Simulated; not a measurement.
# Pb (P-1): a series of runs

One crystal, Pb, is run at these levels: r2SCAN; tasks: relaxation of cell and atoms.

All numbers are computed with an electronic-structure code; they aren't measurements. Logs are shortened: lines on timing, memory, paths and dates and some standing lists are left out, and cuts for length are marked.

## 1. The cell of the first run

The typed cell holds 1 atom: a = 3.476 Å, b = 3.523 Å, c = 3.499 Å, α = 59.64°, β = 59.57°, γ = 60.06°.

## 2. Relaxation of cell and atoms, r2SCAN, target pressure 20 GPa, at which the enthalpy is minimised (cell sheared at random, sigma 0.01, atoms nudged by 0.01 Å)

The input, input.yaml:

```yaml
crystal:
  lattice:
    - [0.01933363, 2.46286993, 2.45281136]
    - [2.50285714, -0.00674656, 2.47889155]
    - [2.4813249, 2.46741788, 0.01478568]
  atoms:
    - { symbol: Pb, position: [0.0, 0.0, 0.0] }
hamiltonian:
  xc: r2scan
  pseudopotentials: { kind: paw }
kpoints:
  mp_grid: { grid: [9, 9, 9] }
scf:
  occupations: { method: fermi_dirac, width: 0.05 }
output:
  forces: true
  stress: true
  eigenvalues: true
  write_density: true
  write_potential: true
  elf: true
  volumetric_format: npy
relax:
  f_tol: 0.01
  max_steps: 40
  cell: { stress_tol: 0.05, p_target: 20.0 }
```

Potentials or basis: built-in PAW.

On the command line:

```
dft run input.yaml --threads 2 --pin off --max-ram 5632MiB --backend cpu --events-out ev --progress --plain --runs-dir out
```

Output:

```text
Warning: RAYON_NUM_THREADS=2 ignored (pool sized by the plan → 2); use --threads N
Engine: dft, aarch64-unknown-linux-gnu
Pseudopotentials: kind: paw
Pseudopotential: Pb, paw, valence charge 14, recommended cutoff 500 eV (meta_gga), Pb.paw
Functional definition: r2SCAN
  parameter k0 = 0.174
  parameter k1 = 0.065
  parameter a1 = 4.9479
  exchange = r2scan_x(k0 = k0, k1 = k1, a1 = a1)
  correlation = r2scan_c
Crystal: 1 atoms, lattice volume = 30.128 Å³
Basis set: ecut = 500 eV, 747 PW (Γ), exchange–correlation on 108×108×108 points (64 copies of the dense FFT grid, shifted against one another)
Bands: 11, of which v1, the nominal top of the filled ones, is band 7 counted from 1 (6 counted from 0)
Symmetry: 2 space group operations
Space group: P-1 (ITA 2), of the structure as read, at distance tolerance 3.1e-5 Å
k-points: 365 of 729
Non-local potential: Pb, projectors of the file, l = 0: 2, l = 1: 2, l = 2: 2, l = 3: 2
PAW form: soft (Blöchl's): semilocal exchange-correlation on the pseudo side does not see the compensation charge
PAW frozen core: Pb, regenerated for the run's functional (the file was generated under x = pbe(κ = 0.804, μ = 0.2195149727645171), c = pbe(β = 0.06672455060314922))
PAW one-centre angular grid: Pb, 590 points (default); XC on 160 Gauss nodes
Initial density: superposition of atomic densities (neutral atoms: chi_scale 0, normalization atom), corrected by the library's trained network
Initial wavefunctions: pseudopotential atomic-orbital guess
Functional: x = r2scan, c = r2scan; τ floored in thin density (d = 2e-4 eV/Å³)
SCF iter   1: F=—  HF=-11920.869125 eV  |F-HF|=—  |Δ(HF+E_count)|=         —  Δρ=6.57e-3  dr2=9.05e-3  dr2_τ=6.76e-4  ethr=1.77e-3  ⟨swp⟩=6.0  Hψ=28008  notcnv=0
preconditioner: auto → none  [metal: Δε(μ)=0.023 eV  Ē_g=21.018 eV  σ=0.050 eV  W_gap=0.12  n_scr=8 (ndim 8)  ℏωp=25.3 eV  f_vac=0.000  D(μ)=0.39/eV (n_scr^D=0)  sad-step TF]
SCF iter   2: F=—  HF=-11920.869292 eV  |F-HF|=—  |Δ(HF+E_count)|=   1.67e-4  Δρ=3.00e-3  dr2=2.07e-3  dr2_τ=5.44e-5  ethr=6.47e-5  ⟨swp⟩=3.0  Hψ=10867  notcnv=0  defer=45
SCF iter   3: F=—  HF=-11920.868941 eV  |F-HF|=—  |Δ(HF+E_count)|=   3.51e-4  Δρ=2.91e-4  dr2=2.55e-5  dr2_τ=1.93e-6  ethr=1.48e-5  ⟨swp⟩=2.0  Hψ=7724  notcnv=0  defer=45
SCF iter   4: F=—  HF=-11920.868993 eV  |F-HF|=—  |Δ(HF+E_count)|=   5.17e-5  Δρ=1.12e-4  dr2=3.21e-6  dr2_τ=1.54e-7  ethr=1.82e-7  ⟨swp⟩=3.0  Hψ=6474  notcnv=0  defer=45
SCF iter   5: F=—  HF=-11920.868996 eV  |F-HF|=—  |Δ(HF+E_count)|=   3.04e-6  Δρ=2.46e-5  dr2=1.17e-7  dr2_τ=5.36e-9  ethr=2.29e-8  ⟨swp⟩=2.9  Hψ=6482  notcnv=0  defer=45
SCF iter   6: F=-11920.868996 eV  HF=-11920.868996 eV  |F-HF|=1.27e-11  |Δ(HF+E_count)|=   9.55e-8  Δρ=3.65e-6  dr2=4.79e-9  dr2_τ=1.24e-10  ethr=7.14e-10  ⟨swp⟩=10.4  Hψ=26859  notcnv=0
SCF 1 converged in 6 iterations: F = -11920.868996 eV  dr2 = 4.79e-9
relax step   1: F+E_penalty+E_count = -11920.86899568 eV  Δ(F+E_penalty+E_count) = +0.000e0 eV  max|allowed force component| = 0.000e0 eV/Å  Δτ_max = 0.0000 Å  P = +1.465 GPa  Ω = 30.128 Å³  (6 SCF iters, dr2 threshold 1.00e-7 eV, accepted)
Crystal: 1 atoms, lattice volume = 26.066 Å³
Basis set: ecut = 500 eV, 645 PW (Γ), exchange–correlation on 108×108×108 points (64 copies of the dense FFT grid, shifted against one another)
Initial density: handed on by an earlier stage of this run
Initial wavefunctions: those handed on with the density
iter 1 solved again at ethr=7.46e-7 eV; its pass at ethr=3.10e-3 eV (dr2=1.04e-4 eV) is discarded
SCF iter   1: F=—  HF=-11920.495116 eV  |F-HF|=—  |Δ(HF+E_count)|=         —  Δρ=8.62e-4  dr2=1.22e-4  dr2_τ=1.09e-1  ethr=7.46e-7  ⟨swp⟩=3.1  Hψ=43505  notcnv=0
preconditioner: auto → none  [metal: Δε(μ)=0.018 eV  Ē_g=21.817 eV  σ=0.050 eV  W_gap=0.09  n_scr=8 (ndim 8)  ℏωp=27.2 eV  f_vac=0.000  D(μ)=0.50/eV (n_scr^D=0)]
SCF iter   2: F=—  HF=-11920.714641 eV  |F-HF|=—  |Δ(HF+E_count)|=   2.20e-1  Δρ=1.18e-3  dr2=3.26e-4  dr2_τ=6.43e-6  ethr=7.46e-7  ⟨swp⟩=4.0  Hψ=12589  notcnv=0
SCF iter   3: F=—  HF=-11920.714900 eV  |F-HF|=—  |Δ(HF+E_count)|=   2.58e-4  Δρ=6.81e-4  dr2=9.18e-5  dr2_τ=1.46e-6  ethr=7.46e-7  ⟨swp⟩=2.1  Hψ=7021  notcnv=0
SCF iter   4: F=—  HF=-11920.715080 eV  |F-HF|=—  |Δ(HF+E_count)|=   1.80e-4  Δρ=8.87e-5  dr2=9.23e-7  dr2_τ=1.78e-7  ethr=6.55e-7  ⟨swp⟩=3.0  Hψ=6529  notcnv=0
SCF iter   5: F=—  HF=-11920.715082 eV  |F-HF|=—  |Δ(HF+E_count)|=   2.04e-6  Δρ=2.07e-5  dr2=1.14e-7  dr2_τ=2.18e-9  ethr=6.59e-9  ⟨swp⟩=2.9  Hψ=6386  notcnv=0
SCF iter   6: F=-11920.715082 eV  HF=-11920.715082 eV  |F-HF|=6.35e-9  |Δ(HF+E_count)|=   9.95e-8  Δρ=8.43e-6  dr2=1.78e-8  dr2_τ=5.82e-10  ethr=7.14e-10  ⟨swp⟩=10.1  Hψ=27428  notcnv=0
SCF 2 converged in 6 iterations: F = -11920.715082 eV  dr2 = 1.78e-8
relax step   2: F+E_penalty+E_count = -11920.71508203 eV  Δ(F+E_penalty+E_count) = +1.539e-1 eV  max|allowed force component| = 0.000e0 eV/Å  Δτ_max = 0.0000 Å  P = +12.015 GPa  Ω = 26.066 Å³  energy of the carried Pulay correction = +1.288e-4 eV  (6 SCF iters, dr2 threshold 1.00e-7 eV, accepted)
Crystal: 1 atoms, lattice volume = 23.655 Å³
Basis set: ecut = 500 eV, 609 PW (Γ), exchange–correlation on 108×108×108 points (64 copies of the dense FFT grid, shifted against one another)
iter 1 solved again at ethr=1.22e-6 eV; its pass at ethr=3.10e-3 eV (dr2=1.71e-4 eV) is discarded
SCF iter   1: F=—  HF=-11920.324636 eV  |F-HF|=—  |Δ(HF+E_count)|=         —  Δρ=1.05e-3  dr2=2.18e-4  dr2_τ=5.28e-2  ethr=1.22e-6  ⟨swp⟩=2.1  Hψ=41660  notcnv=0
preconditioner: auto → none  [metal: Δε(μ)=0.043 eV  Ē_g=22.356 eV  σ=0.050 eV  W_gap=0.21  n_scr=8 (ndim 8)  ℏωp=28.6 eV  f_vac=0.000  D(μ)=0.39/eV (n_scr^D=0)]
SCF iter   2: F=—  HF=-11920.454630 eV  |F-HF|=—  |Δ(HF+E_count)|=   1.30e-1  Δρ=8.13e-4  dr2=1.09e-4  dr2_τ=2.68e-6  ethr=1.22e-6  ⟨swp⟩=3.0  Hψ=9858  notcnv=0
SCF iter   3: F=—  HF=-11920.454814 eV  |F-HF|=—  |Δ(HF+E_count)|=   1.84e-4  Δρ=3.00e-4  dr2=1.39e-5  dr2_τ=8.40e-7  ethr=7.77e-7  ⟨swp⟩=2.3  Hψ=6690  notcnv=0
SCF iter   4: F=—  HF=-11920.454823 eV  |F-HF|=—  |Δ(HF+E_count)|=   9.15e-6  Δρ=1.63e-4  dr2=5.79e-6  dr2_τ=1.53e-7  ethr=9.96e-8  ⟨swp⟩=2.0  Hψ=6517  notcnv=0
SCF iter   5: F=—  HF=-11920.454826 eV  |F-HF|=—  |Δ(HF+E_count)|=   2.79e-6  Δρ=7.58e-5  dr2=1.23e-6  dr2_τ=3.17e-8  ethr=4.13e-8  ⟨swp⟩=2.9  Hψ=6568  notcnv=0
SCF iter   6: F=—  HF=-11920.454827 eV  |F-HF|=—  |Δ(HF+E_count)|=   1.22e-6  Δρ=2.24e-5  dr2=1.03e-7  dr2_τ=3.43e-9  ethr=8.76e-9  ⟨swp⟩=3.0  Hψ=6519  notcnv=0
SCF iter   7: F=-11920.454827 eV  HF=-11920.454827 eV  |F-HF|=9.82e-9  |Δ(HF+E_count)|=   1.33e-7  Δρ=6.14e-6  dr2=7.43e-9  dr2_τ=3.75e-10  ethr=7.14e-10  ⟨swp⟩=10.1  Hψ=27192  notcnv=0
SCF 3 converged in 7 iterations: F = -11920.454827 eV  dr2 = 7.43e-9
relax step   3: F+E_penalty+E_count = -11920.45482717 eV  Δ(F+E_penalty+E_count) = +2.603e-1 eV  max|allowed force component| = 0.000e0 eV/Å  Δτ_max = 0.0000 Å  P = +23.652 GPa  Ω = 23.655 Å³  energy of the carried Pulay correction = +2.146e-4 eV  (7 SCF iters, dr2 threshold 1.00e-7 eV, accepted)
Crystal: 1 atoms, lattice volume = 24.356 Å³
iter 1 solved again at ethr=3.39e-7 eV; its pass at ethr=3.10e-3 eV (dr2=4.75e-5 eV) is discarded
SCF iter   1: F=—  HF=-11920.531703 eV  |F-HF|=—  |Δ(HF+E_count)|=         —  Δρ=5.98e-4  dr2=9.44e-5  dr2_τ=5.12e-3  ethr=3.39e-7  ⟨swp⟩=2.9  Hψ=39579  notcnv=0
eigensolver tolerance schedule calibrated: the retry pair's looser diagonalisation under-reported the residual by θ = 0.50 (0.13/decade); ethr = c·dr2/N_el runs at the constant in force after the calibration composes with the one it found (an armed cap, an earlier calibration), c = 6.4e-2
preconditioner: auto → none  [metal: Δε(μ)=0.063 eV  Ē_g=22.071 eV  σ=0.050 eV  W_gap=0.31  n_scr=8 (ndim 8)  ℏωp=28.2 eV  f_vac=0.000  D(μ)=0.40/eV (n_scr^D=0)]
SCF iter   2: F=—  HF=-11920.549387 eV  |F-HF|=—  |Δ(HF+E_count)|=   1.77e-2  Δρ=2.65e-4  dr2=1.03e-5  dr2_τ=5.76e-7  ethr=3.39e-7  ⟨swp⟩=2.7  Hψ=8415  notcnv=0
SCF iter   3: F=—  HF=-11920.549389 eV  |F-HF|=—  |Δ(HF+E_count)|=   1.48e-6  Δρ=1.16e-4  dr2=1.59e-6  dr2_τ=6.58e-8  ethr=4.67e-8  ⟨swp⟩=2.2  Hψ=6459  notcnv=0
SCF iter   4: F=—  HF=-11920.549392 eV  |F-HF|=—  |Δ(HF+E_count)|=   3.49e-6  Δρ=2.50e-5  dr2=1.49e-7  dr2_τ=7.02e-9  ethr=7.23e-9  ⟨swp⟩=2.0  Hψ=6639  notcnv=0
SCF iter   5: F=-11920.549392 eV  HF=-11920.549392 eV  |F-HF|=2.31e-9  |Δ(HF+E_count)|=   1.05e-7  Δρ=5.48e-6  dr2=8.38e-9  dr2_τ=2.04e-10  ethr=4.54e-10  ⟨swp⟩=9.8  Hψ=27371  notcnv=0
SCF 4 converged in 5 iterations: F = -11920.549392 eV  dr2 = 8.38e-9
relax step   4: F+E_penalty+E_count = -11920.54939225 eV  Δ(F+E_penalty+E_count) = -9.457e-2 eV  max|allowed force component| = 0.000e0 eV/Å  Δτ_max = 0.0000 Å  P = +19.631 GPa  Ω = 24.356 Å³  energy of the carried Pulay correction = +1.889e-4 eV  (5 SCF iters, dr2 threshold 1.00e-7 eV, accepted)
Crystal: 1 atoms, lattice volume = 24.288 Å³
iter 1 solved again at ethr=3.73e-8 eV; its pass at ethr=3.10e-3 eV (dr2=5.22e-6 eV) is discarded
SCF iter   1: F=—  HF=-11920.540748 eV  |F-HF|=—  |Δ(HF+E_count)|=         —  Δρ=1.68e-4  dr2=9.14e-6  dr2_τ=9.37e-5  ethr=3.73e-8  ⟨swp⟩=3.0  Hψ=37876  notcnv=0
preconditioner: auto → none  [metal: Δε(μ)=0.059 eV  Ē_g=22.110 eV  σ=0.050 eV  W_gap=0.28  n_scr=8 (ndim 8)  ℏωp=28.2 eV  f_vac=0.000  D(μ)=0.40/eV (n_scr^D=0)]
SCF iter   2: F=—  HF=-11920.541001 eV  |F-HF|=—  |Δ(HF+E_count)|=   2.53e-4  Δρ=4.24e-5  dr2=2.41e-7  dr2_τ=3.75e-8  ethr=3.73e-8  ⟨swp⟩=2.0  Hψ=6576  notcnv=0
SCF iter   3: F=-11920.541001 eV  HF=-11920.541001 eV  |F-HF|=7.97e-8  |Δ(HF+E_count)|=   1.90e-7  Δρ=2.19e-5  dr2=5.62e-8  dr2_τ=2.33e-9  ethr=7.14e-10  ⟨swp⟩=10.9  Hψ=29052  notcnv=0
SCF 5 converged in 3 iterations: F = -11920.541001 eV  dr2 = 5.62e-8
relax step   5: F+E_penalty+E_count = -11920.54100120 eV  Δ(F+E_penalty+E_count) = +8.391e-3 eV  max|allowed force component| = 0.000e0 eV/Å  Δτ_max = 0.0000 Å  P = +19.994 GPa  Ω = 24.288 Å³  energy of the carried Pulay correction = +1.914e-4 eV  (3 SCF iters, dr2 threshold 1.00e-7 eV, accepted)
Basis set: ecut = 500 eV, 609 PW (Γ), exchange–correlation on 96×96×96 points (64 copies of the dense FFT grid, shifted against one another)
Initial wavefunctions: pseudopotential atomic-orbital guess (no wavefunctions were taken with the density)
iter 1 solved again at ethr=3.95e-8 eV; its pass at ethr=3.10e-3 eV (dr2=5.53e-6 eV) is discarded
SCF iter   1: F=—  HF=-11920.540843 eV  |F-HF|=—  |Δ(HF+E_count)|=         —  Δρ=5.07e-5  dr2=1.29e-7  dr2_τ=3.86e-7  ethr=3.95e-8  ⟨swp⟩=3.4  Hψ=41770  notcnv=0
preconditioner: auto → none  [metal: Δε(μ)=0.063 eV  Ē_g=22.108 eV  σ=0.050 eV  W_gap=0.30  n_scr=8 (ndim 8)  ℏωp=28.2 eV  f_vac=0.000  D(μ)=0.39/eV (n_scr^D=0)]
SCF iter   2: F=—  HF=-11920.540845 eV  |F-HF|=—  |Δ(HF+E_count)|=   1.60e-6  Δρ=2.48e-5  dr2=2.91e-8  dr2_τ=9.07e-9  ethr=9.23e-10  ⟨swp⟩=2.0  Hψ=6312  notcnv=0
SCF iter   3: F=—  HF=-11920.540845 eV  |F-HF|=—  |Δ(HF+E_count)|=   2.90e-7  Δρ=3.45e-6  dr2=1.10e-9  dr2_τ=3.03e-10  ethr=2.08e-10  ⟨swp⟩=2.0  Hψ=6588  notcnv=0
SCF iter   4: F=—  HF=-11920.540845 eV  |F-HF|=—  |Δ(HF+E_count)|=   8.71e-9  Δρ=5.55e-7  dr2=4.30e-11  dr2_τ=6.13e-12  ethr=7.84e-12  ⟨swp⟩=2.0  Hψ=6583  notcnv=0
SCF iter   5: F=-11920.540845 eV  HF=-11920.540845 eV  |F-HF|=1.09e-11  |Δ(HF+E_count)|=  2.18e-10  Δρ=9.02e-8  dr2=5.48e-13  dr2_τ=8.28e-13  ethr=1.00e-12  ⟨swp⟩=7.4  Hψ=21212  notcnv=0
SCF 6 converged in 5 iterations: F = -11920.540845 eV  dr2 = 5.48e-13
relax step   6: F+E_penalty+E_count = -11920.54084481 eV  Δ(F+E_penalty+E_count) = +1.564e-4 eV  max|allowed force component| = 0.000e0 eV/Å  Δτ_max = 0.0000 Å  P = +19.994 GPa  Ω = 24.288 Å³  stress off target by 3.57e-2 GPa  SCF on the basis re-selected at this cell (its energy is not comparable with the rows above)  (5 SCF iters)
basis re-selected at this cell: Δ(F+E_penalty+E_count) = +1.564e-4 eV, ΔP = -0.000 GPa vs the last step (what re-selecting the basis moved, of the pressure what is left beyond the Pulay correction that the steps carried, after the strain that the cell walked since its last selection, with what the two solves' SCF thresholds leave and, on support functions, any second-order correction that the steps lacked; it is no measure of the basis error at this ecutwfc). The dense FFT grid was sized anew with the basis: this SCF ran on 24×24×24 points, the steps before it on 27×27×27, so part of this shift can come from that change (see relax.cell in the input reference). This SCF's stress stands 3.57e-2 GPa from its target on what of the cell is left free (relax.cell.stress_tol is 5.00e-2 GPa) and its largest allowed force component is 0.00e0 eV/Å (relax.f_tol is 1.00e-2 eV/Å): within both
SCF converged after 5 iterations
Free energy (F): -11920.540845 eV
Harris-Foulkes:  -11920.540845 eV  (|F-HF|=1.09e-11)
Internal energy: -11920.537466 eV  (E = F + TS)
E sigma→0 (E₀):  -11920.539155 eV
Entropy (-TS):   -0.003379 eV (-3.379 meV/atom)
Fermi energy:    14.499994 eV
--- Per-component energies (eV) ---
  E_band       = 2.318464
  E_kinetic    = 292.981906
  E_local      = -866.863604  (includes V_loc(G=0)·N_el)
  E_nonlocal   = 350.542355
  E_hartree    = 353.459597
  E_xc         = -209.962573
  E_vxc        = -147.684324  (∫ρ·V_xc dr)
  E_paw        = -10434.249187  (= ΣΔE_a)
  E_vpaw       = -344.349578  (= ΣTr[D̂ρ^β])
  E_aug_tail   = 0.000020  (compensation charges beyond the density's cutoff)
  E_vtau       = 10.772513  (kinetic-family band-sum trace: ∫τ·v_τ [+ j·A + Jᵃ·Aᵃ] dr)
  E_ewald      = -1407.411482
  E_core_change = 0.965502  (= ΣΔE_core)
  E_smearing   = -0.003379  (= −TS)
  E_closure    = 0.000000  (closes the sum)
  Σ components = -11920.540845   (vs F -11920.540845, Δ=0.00e0)
--- Forces (eV/Å), atoms counted from 1 ---
  atom   1  Pb     0.00000000     0.00000000     0.00000000
  max |Σ_I F_I| component: 0.00e0 eV/Å
--- Stress (GPa, compression-positive) ---
       19.965616      -0.005074       0.001913
       -0.005074      19.986754       0.006583
        0.001913       0.006583      20.030570
  P = ⅓ Tr σ = 19.9943 GPa (199.943 kbar)
--- Band table (eV; the first three rows and the last of 365) ---
  k-point 0: bands = ["-3.4730", "-3.4639", "-3.4600", "-3.1907", "-3.1768", "0.4989", "24.2523", "24.2595", "24.2745", "24.9209", "29.5568"]
  k-point 1: bands = ["-3.4732", "-3.4369", "-3.4296", "-3.1916", "-3.1793", "0.8115", "21.2825", "23.9140", "23.9229", "24.8870", "29.5940"]
  k-point 2: bands = ["-3.5035", "-3.4008", "-3.3912", "-3.1463", "-3.1405", "1.7678", "16.9130", "23.1162", "23.1698", "24.8875", "28.3437"]
  k-point 364: bands = ["-3.5593", "-3.4608", "-3.3901", "-2.9752", "-2.9391", "6.0429", "9.3563", "19.3347", "21.2444", "23.9316", "28.1967"]
--- Relaxed structure (5 steps of the walk, 5 accepted, 1 SCFs on fresh bases) ---
  F+E_penalty+E_count = -11920.54084481 eV   max|allowed force component| = 0.000e0 eV/Å   (the final SCF, on the basis selected at the relaxed cell)
  cell:  # Å, volume = 24.2878 Å³
    - [0.00011098159366478705, 2.296534793679682, 2.292233282013938]
    - [2.3066951413845302, -2.693834933120351e-5, 2.2922477536037618]
    - [2.3067514622206247, 2.2967367326120707, -0.00019695521831072753]
  atoms:
    - { symbol: Pb, position: [0.0, 0.0, 0.0] }
```

Wall time 56 s (2 threads of Arm Neoverse V2, shared host); peak memory 0.54 GiB.

What came out:

- Free energy: -11920.5408 eV
- Relaxed volume: 24.29 Å³/atom
- Relaxed cell: a = 3.245 Å, b = 3.252 Å, c = 3.255 Å, α = 59.83°, β = 60.04°, γ = 60.13°
- Space group after relaxing (to 0.05 Å): Fm-3m (No. 225)
- Energy change on relaxing (the enthalpy is what falls): +328.2 meV/atom
- Ionic steps: 6
- Pressure after relaxing: 20.0 GPa
- Band gap on the k mesh: none (metal or under the smearing width)

The path:
```
step  energy change (eV)  largest force (eV/Å)  volume (Å³)
   1              0.0000                0.0000        30.13
   2              0.1539                0.0000        26.07
   3              0.4142                0.0000        23.65
   4              0.3196                0.0000        24.36
   5              0.3280                0.0000        24.29
   6              0.3282                0.0000        24.29
```

Final structure:
```xyz
1
Lattice="0.0001 2.2965 2.2922 2.3067 0.0000 2.2922 2.3068 2.2967 -0.0002" Properties=species:S:1:pos:R:3 pbc="T T T"
Pb    0.0000    0.0000    0.0000
```

Caveat: the volume moved by over 15 %; the plane-wave basis is chosen anew once the cell has moved, so the energies of steps on either side of that aren't comparable; the PAW data sets come from PBE, with cores solved anew for the run's functional, which leaves a small shift of forces and pressure. Spin-orbit coupling is left out, which matters for the levels of Pb.

## 3. Relaxation of cell and atoms, r2SCAN, target pressure 30 GPa, at which the enthalpy is minimised (cell sheared at random, sigma 0.01, atoms nudged by 0.01 Å)

input.yaml: that of step 2 with these lines changed.

```diff
@@ -25,2 +25,2 @@
   max_steps: 40
-  cell: { stress_tol: 0.05, p_target: 20.0 }
+  cell: { stress_tol: 0.05, p_target: 30.0 }
```

Potentials or basis: built-in PAW.

On the command line:

```
dft run input.yaml --threads 2 --pin off --max-ram 5632MiB --backend cpu --events-out ev --progress --plain --runs-dir out
```

It took 56 s on 2 threads of Arm Neoverse V2, shared host; peak memory 0.54 GiB.

The run converged. Its results:

| Property | Result |
| --- | --- |
| Free energy | -11920.2993 eV |
| Relaxed volume | 22.72 Å³/atom |
| Relaxed cell | a = 3.174 Å, b = 3.181 Å, c = 3.183 Å, α = 59.82°, β = 60.06°, γ = 60.11° |
| Space group after relaxing (to 0.05 Å) | Fm-3m (No. 225) |
| Energy change on relaxing (the enthalpy is what falls) | +569.7 meV/atom |
| Ionic steps | 6 |
| Pressure after relaxing | 30.0 GPa |
| Band gap on the k mesh | none (metal or under the smearing width) |

Step by step:
```
step  energy change (eV)  largest force (eV/Å)  volume (Å³)
   1              0.0000                0.0000        30.13
   2              0.1578                0.0000        26.02
   3              0.6208                0.0000        22.46
   4              0.5604                0.0000        22.77
   5              0.5695                0.0000        22.72
   6              0.5697                0.0000        22.72
```

Final structure:
```
Pb
1.0
     0.00000    2.24521    2.24297
     2.25606   -0.00003    2.24288
     2.25600    2.24518   -0.00007
Pb
1
Direct
  0.00000 0.00000 0.00000
```

Levels at points of the mesh, in eV from the Fermi level:
| k point | band 4 | band 5 | band 6 | band 7 | band 8 | band 9 | band 10 | band 11 |
| --- | --- | --- | --- | --- | --- | --- | --- | --- |
| (0.00, 0.00, 0.00) | -17.90 | -17.89 | -14.77 | 10.20 | 10.20 | 10.22 | 10.23 | 15.57 |

Caveat: the volume moved by over 15 %; the plane-wave basis is chosen anew once the cell has moved, so the energies of steps on either side of that aren't comparable; the PAW data sets come from PBE, with cores solved anew for the run's functional, which leaves a small shift of forces and pressure. Spin-orbit coupling is left out, which matters for the levels of Pb.
